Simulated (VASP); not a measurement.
# BaO (P6_3/mmc) in VASP: single point with HSE06

Aim: the single point of BaO with HSE06.

Program: VASP 6.6.1. These are calculated values, not measurements. Logs are shortened: lines on timing, memory, paths and dates and some standing lists are left out, and cuts for length are marked.

**1. The structure**

The structure is hexagonal, space group P6_3/mmc (No. 194). The conventional cell has a = 3.783 Å, b = 3.783 Å, c = 6.583 Å, α = 90.00°, β = 90.00°, γ = 120.00°. Ba (site symmetry -6m2) is surrounded by 6 O at 2.73 Å. Around O (site symmetry -3m) lie 6 Ba at 2.73 Å.

The cell comes from a database or a generator and needn't be the stable form of this composition.

**2. Single point, HSE06**

POSCAR reads:

```
BaO
1.0
    3.7825600000      0.0000000000      0.0000000000
   -1.8912800000      3.2757900000      0.0000000000
    0.0000000000      0.0000000000      6.5830600000
Ba O
2 2
Direct
    0.3333300000      0.6666700000      0.2500000000
    0.6666700000      0.3333300000      0.7500000000
    0.0000000000      0.0000000000      0.5000000000
    0.0000000000      0.0000000000      0.0000000000
```

INCAR.step1 reads:

```
SYSTEM = BaO
ALGO = Normal
EDIFF = 1E-5
ENCUT = 520
GGA = PE
ISIF = 2
ISMEAR = 0
LASPH = .TRUE.
LCHARG = .FALSE.
LREAL = .FALSE.
LWAVE = .TRUE.
NBANDS = 24
NELM = 100
PREC = Accurate
SIGMA = 0.02
```

INCAR.step2 reads:

```
SYSTEM = BaO
ALGO = Normal
EDIFF = 1E-6
ENCUT = 520
GGA = PE
HFSCREEN = 0.2
ISIF = 2
ISMEAR = 0
ISTART = 1
LASPH = .TRUE.
LCHARG = .FALSE.
LHFCALC = .TRUE.
LREAL = .FALSE.
LWAVE = .FALSE.
NBANDS = 24
NELM = 100
PREC = Accurate
PRECFOCK = Fast
SIGMA = 0.02
```

KPOINTS reads:

```
k-points
0
G
  6 6 4
  0 0 0
```

Potentials or basis: VASP PAW PBE potentials, release 64 (Ba_sv, O).

Command:

```bash
cat potpaw_PBE.64/Ba_sv/POTCAR potpaw_PBE.64/O/POTCAR > POTCAR
cp INCAR.step1 INCAR
mpirun -np 1 vasp_std > vasp.out
cp INCAR.step2 INCAR
mpirun -np 1 vasp_std > vasp.out
```

OUTCAR:

```text
SYSTEM = BaO
   EDIFF = 1E-6
   ENCUT = 520
   GGA = PE
   HFSCREEN = 0.2
   ISIF = 2
   ISMEAR = 0
   ISTART = 1
   LASPH = .TRUE.
   LHFCALC = .TRUE.
   LREAL = .FALSE.
   NELM = 100
   PREC = Accurate
   PRECFOCK = Fast

 ion  position               nearest neighbor table
   1  0.333  0.667  0.250-   3 2.73   4 2.73   3 2.73   4 2.73   3 2.73   4 2.73   2 3.95   2 3.95
                             2 3.95   2 3.95   2 3.95   2 3.95
   2  0.667  0.333  0.750-   3 2.73   4 2.73   3 2.73   4 2.73   3 2.73   4 2.73   1 3.95   1 3.95
                             1 3.95   1 3.95   1 3.95   1 3.95
   3  0.000  0.000  0.500-   1 2.73   2 2.73   1 2.73   2 2.73   2 2.73   1 2.73
   4  0.000  0.000  0.000-   1 2.73   2 2.73   1 2.73   2 2.73   2 2.73   1 2.73

  LATTYP: Found a hexagonal cell.
 ALAT       =     3.7825600000
 C/A-ratio  =     1.7403716002

  Lattice vectors:

 A1 = (   3.7825600000,   0.0000000000,   0.0000000000)
 A2 = (  -1.8912800000,   3.2757900000,   0.0000000000)
 A3 = (   0.0000000000,   0.0000000000,   6.5830600000)

Analysis of symmetry for initial positions (statically):
=====================================================================
 Subroutine PRICEL returns:
 Original cell was already a primitive cell.

 Routine SETGRP: Setting up the symmetry group for a
 hexagonal supercell.

 Subroutine GETGRP returns: Found  8 space group operations
 (whereof  4 operations were pure point group operations)
 out of a pool of 24 trial point group operations.

The static configuration has the point symmetry C_2h.
 The point group associated with its full space group is D_2h.

Analysis of symmetry for dynamics (positions and initial velocities):
=====================================================================
 Subroutine PRICEL returns:
 Original cell was already a primitive cell.

 Routine SETGRP: Setting up the symmetry group for a
 hexagonal supercell.

 Subroutine GETGRP returns: Found  8 space group operations
 (whereof  4 operations were pure point group operations)
 out of a pool of 24 trial point group operations.

The dynamic configuration has the point symmetry C_2h.
 The point group associated with its full space group is D_2h.

 Subroutine INISYM returns: Found  8 space group operations
 (whereof  4 operations are pure point group operations),
 and found     1 'primitive' translations

----------------------------------------------------------------------------------------

                                     Primitive cell

  volume of cell :      81.5699

  direct lattice vectors                    reciprocal lattice vectors
     3.782560000  0.000000000  0.000000000     0.264371219  0.152634937  0.000000000
    -1.891280000  3.275790000  0.000000000     0.000000000  0.305269874  0.000000000
     0.000000000  0.000000000  6.583060000     0.000000000  0.000000000  0.151905041

  length of vectors
     3.782560000  3.782557357  6.583060000     0.305269661  0.305269874  0.151905041

  position of ions in fractional coordinates (direct lattice)
     0.333330000  0.666670000  0.250000000
     0.666670000  0.333330000  0.750000000
     0.000000000  0.000000000  0.500000000
     0.000000000  0.000000000  0.000000000

  ion indices of the primitive-cell ions
   primitive index   ion index
                 1           1
                 2           2
                 3           3
                 4           4

----------------------------------------------------------------------------------------

 KPOINTS: k-points

Automatic generation of k-mesh.
 Grid dimensions read from file:
 generate k-points for:    6    6    4

 Generating k-lattice:

  Cartesian coordinates                     Fractional coordinates (reciprocal lattice)
     0.044061870  0.025439156  0.000000000     0.166666667  0.000000000  0.000000000
     0.000000000  0.050878312  0.000000000     0.000000000  0.166666667  0.000000000
     0.000000000  0.000000000  0.037976260     0.000000000  0.000000000  0.250000000

  Length of vectors
     0.050878277  0.050878312  0.037976260

  Shift w.r.t. Gamma in fractional coordinates (k-lattice)
     0.000000000  0.000000000  0.000000000

 Subroutine IBZKPT returns following result:
 ===========================================

 Found     39 irreducible k-points:

 Following reciprocal coordinates:
            Coordinates               Weight
  0.000000  0.000000  0.000000      1.000000
  0.166667  0.000000  0.000000      4.000000
 -0.166667  0.166667  0.000000      2.000000
  0.333333 -0.000000  0.000000      4.000000
 -0.333333  0.333333  0.000000      2.000000
  0.500000  0.000000  0.000000      2.000000
[... 16 lines left out ...]
  0.333333  0.166667  0.250000      8.000000
 -0.166667  0.500000  0.250000      8.000000
 [... further k-points ...]
   k-points           NKPTS =     39   k-points in BZ     NKDIM =    144   number of bands    NBANDS=     24
   number of dos      NEDOS =    301   number of ions     NIONS =      4
   total plane-waves  NPLWV =  39200
   dimension x,y,z NGX =    28 NGY =   28 NGZ =   50
   dimension x,y,z NGXF=    56 NGYF=   56 NGZF=  100
   ions per type =               2   2
   NGX,Y,Z   is equivalent  to a cutoff of  12.31, 12.31, 12.63 a.u.
   NGXF,Y,Z  is equivalent  to a cutoff of  24.61, 24.61, 25.25 a.u.
 SYSTEM =  BaO
   PREC   = accura    normal or accurate (medium, high low for compatibility)
   ISTART =      1    job   : 0-new  1-cont  2-samecut
   ICHARG =      0    charge: 1-file 2-atom 10-const
   ISPIN  =      1    spin polarized calculation?
   LNONCOLLINEAR =      F non collinear calculations
   LSORBIT =      F    spin-orbit coupling
   LASPH  =      T    aspherical Exc in radial PAW
   ENCUT  =  520.0 eV  38.22 Ry    6.18 a.u.   7.03  7.03 12.24*2*pi/ulx,y,z
   NELM   =    100;   NELMIN=  2; NELMDL=  0     # of ELM steps
   EDIFF  = 0.1E-05   stopping-criterion for ELM
   LREAL  =      F    real-space projection
   EDIFFG = 0.1E-04   stopping-criterion for IOM
   NSW    =      0    number of steps for IOM
   IBRION =     -1    ionic relax: 0-MD 1-quasi-New 2-CG
   NFREE  =      0    steps in history (QN), initial steepest desc. (CG)
   ISIF   =      2    stress and relaxation
   ISYM   =      3    0-nonsym 1-usesym 2-fastsym
   POTIM  = 0.5000    time-step for ionic-motion
   TEBEG  =    0.0;   TEEND  =   0.0 temperature during run
   PSTRESS=    0.0 pullay stress
   NELECT =      32.0000    total number of electrons
   NUPDOWN=      -1.0000    fix difference up-down
   EMIN   =  10.00;   EMAX   =-10.00  energy-range for DOS
   EFERMI =   0.00;   METHOD = LEGACY
   ISMEAR =     0;   SIGMA  =   0.02  broadening in eV -4-tet -1-fermi 0-gaus
   EFERMI_NEDOS =   21; number of points for ismear=-14 and -15
   IALGO  =     38    algorithm
   IMIX   =      1    mixing-type and parameters
     AMIX     =   0.40;   BMIX     =  1.00
     AMIX_MAG =   1.60;   BMIX_MAG =  1.00
  volume/ion in A,a.u.               =      20.39       137.62
  Fermi-wavevector in a.u.,A,eV,Ry     =   1.198436  2.264716 19.541359  1.436249
  Thomas-Fermi vector in A             =   2.334325
   LORBIT       =      0    0 simple, 1 ext, 2 COOP (PROOUT), +10 PAW based schemes
   GGA     = PE    functional components
   LHFCALC =     T    Hartree Fock is set to
   PRECFOCK=fast      Normal, Fast or Accurate (Low or Medium for compatibility)
   ENCUT4O =  -1.0   cutoff for four orbital integrals eV
   NKREDX  =     1    reduce k-point grid by
   NKREDY  =     1    reduce k-point grid by
   NKREDZ  =     1    reduce k-point grid by
   AEXX    =    0.2500 exact exchange contribution
   HFSCREEN=    0.2000 screening length (either q_TF or 0.3 A-1)
   HFSCREENC=   0.2000 screening length for correlation (either q_TF or 0.3 A-1)
   ENCUTFOCK=  -1.0 apply spherical cutoff to Coloumb kernel
   IVDW    =     0    specifies the selected vdW correction
   LEPSILON=     F    determine dielectric tensor
   LRPA    =     F    only Hartree local field effects (RPA)
 non-spin polarized calculation
 Gauss-broadening in eV      SIGMA  =   0.02
  energy-cutoff  :      520.00
  volume of cell :       81.57
 maximum number of plane-waves:      2212
  NGX = 16; NGY = 16; NGZ = 28

 number of electron      32.0000007 magnetization

 Free energy of the ion-electron system (eV)
  ---------------------------------------------------
  ext. energy  EPLUGINS =         0.00000000
  ---------------------------------------------------
  free energy    TOTEN  =       -27.64859489 eV

  energy without entropy =      -27.64859489  energy(sigma->0) =      -27.64859489

 E-fermi :   1.3961     XC(G=0):  -8.1020

 val. band max:        1.2329504968   @ k =   0.0000   0.0000   0.0000
 cond. band min:       4.9247000911   @ k =   0.5000   0.5000   0.0000
 fundamental gap:      3.6917495943
 Fermi energy:         1.3961058278

 k-point     1 :       0.0000    0.0000    0.0000
  band No.  band energies     occupation
      1     -26.2892      2.00000
      2     -26.0060      2.00000
      3     -16.2200      2.00000
      4     -15.4323      2.00000
      5      -9.6786      2.00000
      6      -9.6199      2.00000
[... 16 lines left out ...]
     23       9.1135      0.00000
     24      10.0259      0.00000

 k-point     2 :       0.1667    0.0000    0.0000
  band No.  band energies     occupation
      1     -26.2081      2.00000
      2     -25.9611      2.00000
      3     -16.0888      2.00000
      4     -15.6090      2.00000
      5     -10.1151      2.00000
      6      -9.8418      2.00000
[... 16 lines left out ...]
     23       9.4714      0.00000
     24       9.5773      0.00000

 k-point     3 :      -0.1667    0.1667    0.0000
  band No.  band energies     occupation
      1     -26.2081      2.00000
      2     -25.9611      2.00000
      3     -16.0888      2.00000
      4     -15.6090      2.00000
      5     -10.1151      2.00000
      6      -9.8418      2.00000
[... 16 lines left out ...]
     23       9.4714      0.00000
     24       9.5772      0.00000
[... 514 lines left out ...]
 k-point    23 :       0.3333    0.1667    0.2500
  band No.  band energies     occupation
      1     -25.9152      2.00000
      2     -25.8583      2.00000
      3     -16.0801      2.00000
      4     -15.7235      2.00000
      5     -10.9493      2.00000
      6     -10.7112      2.00000
[... 16 lines left out ...]
     23      11.0100      0.00000
     24      11.7403      0.00000

 k-point    24 :      -0.1667    0.5000    0.2500
  band No.  band energies     occupation
      1     -25.9152      2.00000
      2     -25.8583      2.00000
      3     -16.0801      2.00000
      4     -15.7235      2.00000
      5     -10.9493      2.00000
      6     -10.7112      2.00000
[... 16 lines left out ...]
     23      11.0100      0.00000
     24      11.7403      0.00000

 [... further k-points ...]

------------------------ aborting loop because EDIFF is reached ----------------------------------------

  FORCE on cell =-STRESS in cart. coord.  units (eV):
  Direction    XX          YY          ZZ          XY          YZ          ZX
  --------------------------------------------------------------------------------------
  -------------------------------------------------------------------------------------
  Total        0.9266659      0.9257668      1.0381777     -0.0007771     -0.0000000     -0.0000000
  in kB       18.2013688     18.1837097     20.3916594     -0.0152639     -0.0000000     -0.0000000
  external PRESSURE =      18.9255793 kB  Pullay stress =       0.0000000 kB

 VOLUME and BASIS-vectors are now :
 -----------------------------------------------------------------------------
  energy-cutoff  :      520.00
  volume of cell :       81.57
      direct lattice vectors                 reciprocal lattice vectors
     3.782560000  0.000000000  0.000000000     0.264371219  0.152634937  0.000000000
    -1.891280000  3.275790000  0.000000000     0.000000000  0.305269874  0.000000000
     0.000000000  0.000000000  6.583060000     0.000000000  0.000000000  0.151905041

 POSITION                                       TOTAL-FORCE (eV/Angst)
 -----------------------------------------------------------------------------------
     -0.00002      2.18387      1.64576         0.000071     -0.000041      0.000000
      1.89130      1.09192      4.93729        -0.000071      0.000041     -0.000000
      0.00000      0.00000      3.29153         0.000000      0.000000      0.000000
      0.00000      0.00000      0.00000         0.000000      0.000000      0.000000
 -----------------------------------------------------------------------------------
    total drift:                                0.000002      0.000002      0.000002

  FREE ENERGIE OF THE ION-ELECTRON SYSTEM (eV)
  ---------------------------------------------------
  free  energy   TOTEN  =       -27.6485948869 eV

  energy  without entropy=      -27.6485948869  energy(sigma->0) =      -27.64859489
```

Wall time 65 min (1 thread of Intel Xeon 6975P-C (Granite Rapids), shared host); peak memory 0.37 GiB.

Results:

```yaml
Free_energy: -27.6486 eV
Pressure: 1.9 GPa
Band_gap_on_the_k_mesh: 3.69 eV, indirect (least direct gap 3.75 eV)
```

Levels at points of the mesh, in eV from the valence-band top:
```
           k point  band 12  band 13  band 14  band 15  band 16  band 17  band 18  band 19  band 20  band 21
(0.00, 0.00, 0.00)    -1.12    -1.12    -1.02    -1.02     0.00     4.64     5.35     5.53     6.63     6.63
(0.50, 0.00, 0.00)    -1.65    -1.28    -0.74    -0.31    -0.06     3.69     6.31     6.51     8.72     9.39
(0.50, 0.50, 0.00)    -1.65    -1.28    -0.74    -0.31    -0.06     3.69     6.31     6.51     8.72     9.39
(0.00, 0.00, 0.50)    -1.33    -1.10    -1.10    -1.10    -1.10     5.50     5.50     7.13     7.13     7.64
(0.50, 0.00, 0.50)    -1.20    -1.19    -1.19    -0.97    -0.97     5.11     5.11     7.00     7.00     9.89
(0.50, 0.50, 0.50)    -1.20    -1.19    -1.19    -0.97    -0.97     5.11     5.11     7.00     7.00     9.89
```

Caveat: the PAW data sets were made with another functional, which shifts forces and pressure a little; spin-orbit coupling is left out, which moves the levels of the heavy elements. A k mesh can miss the band edges.
